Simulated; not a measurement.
**CrB2 (P6/mmm): equation of state**

One table from this session's results is given with a row withheld; the runs are named, their logs left out.

Computed with an electronic-structure code (DFT PBE, scalar-relativistic, plane waves, PAW, unless a step's input says otherwise).

Spin polarisation is switched off on purpose; where the compound carries moments, volume, stiffness and gap are then not the real material's.

## The structure to begin with

Symmetry: P6/mmm, No. 191, hexagonal system. Conventional cell: a = 2.976 Å, b = 2.976 Å, c = 2.938 Å, α = 90.00°, β = 90.00°, γ = 120.00°. Cr (site symmetry 6/mmm) is surrounded by 12 B at 2.26 Å. Around B (site symmetry -6m2) lie 3 B at 1.72 Å and 6 Cr at 2.26 Å.

As a file:

```cif
data_structure
_symmetry_space_group_name_H-M 'P6/mmm'
_symmetry_Int_Tables_number 191
_cell_length_a 2.9756
_cell_length_b 2.9756
_cell_length_c 2.9382
_cell_angle_alpha 90.000
_cell_angle_beta 90.000
_cell_angle_gamma 120.000
_cell_volume 22.53
loop_
_atom_site_label
_atom_site_type_symbol
_atom_site_symmetry_multiplicity
_atom_site_Wyckoff_symbol
_atom_site_fract_x
_atom_site_fract_y
_atom_site_fract_z
_atom_site_occupancy
Cr1 Cr 1 a 0.00000 0.00000 0.00000 1
B1 B 2 d 0.33333 0.66667 0.50000 1
```

This cell comes from an earlier session at PBE: 7.510 Å³/atom at 0.00 GPa, on a 16×16×14 mesh.

Volume factors to run: 0.980, 1.020, 0.960, 1.040.

The first run:

input.yaml reads:

```yaml
crystal:
  lattice:
    - [2.9556065462, 0.0, 0.0]
    - [-1.4778032731, 2.5596303526, 0.0]
    - [0.0, 0.0, 2.9184652622]
  atoms:
    - { symbol: Cr, position: [0.0, 0.0, 0.0] }
    - { symbol: B, position: [0.3333333333, 0.6666666667, 0.5] }
    - { symbol: B, position: [0.6666666667, 0.3333333333, 0.5] }
basis:
  ecutwfc: 420
  ecutrho_ratio: 4
kpoints:
  mp_grid: { grid: [16, 16, 14] }
hamiltonian:
  xc: pbe
scf:
  occupations: { method: gaussian, width: 0.05 }
output:
  forces: true
  stress: true
  eigenvalues: true
relax:
  f_tol: 0.01
  max_steps: 40
  cell: { stress_tol: 0.1, fix: [volume] }
```

On the command line:

```bash
$ dft run input.yaml --threads 1 --pin off --max-ram 2560MiB --backend cpu --events-out ev --progress --plain --runs-dir out
```

Steps of the session up to this table: Volume × 0.980; Scaling the volume by 1.020; Volume × 0.960; Volume × 1.040.

One table of the session follows, with a row left open; its other results are not shown here.

It belongs to the step «The fit». 

```
volume (Å³/atom)  energy (meV/atom)  pressure (GPa)
           7.209              11.39           12.58
           7.360                  ?               ?
           7.510               0.00            0.00
           7.660               2.59           -5.41
           7.810               9.99          -10.26
```

Q: Estimate the row for volume (Å³/atom) = 7.360 from the others.

Worked estimate for «energy (meV/atom)». A straight line through the neighbours (7.209, 11.39) and (7.510, 0.00) gives 11.39 + (0.00 − 11.39) × (7.360 − 7.209) / (7.510 − 7.209) = 5.68; a parabola fitted to 3 rows on both sides gives 2.91.

As computed: energy (meV/atom): 2.75; pressure (GPa): 5.98. In «energy (meV/atom)» the line misses by +2.93 and the parabola by +0.16.

Run times: 5 of the runs behind this (inputs of 3 atoms) took 37 to 63 s of wall time each (median 39 s), on one thread of Arm Neoverse N1. The hosts were shared, so the times are rough. The program was a development build.
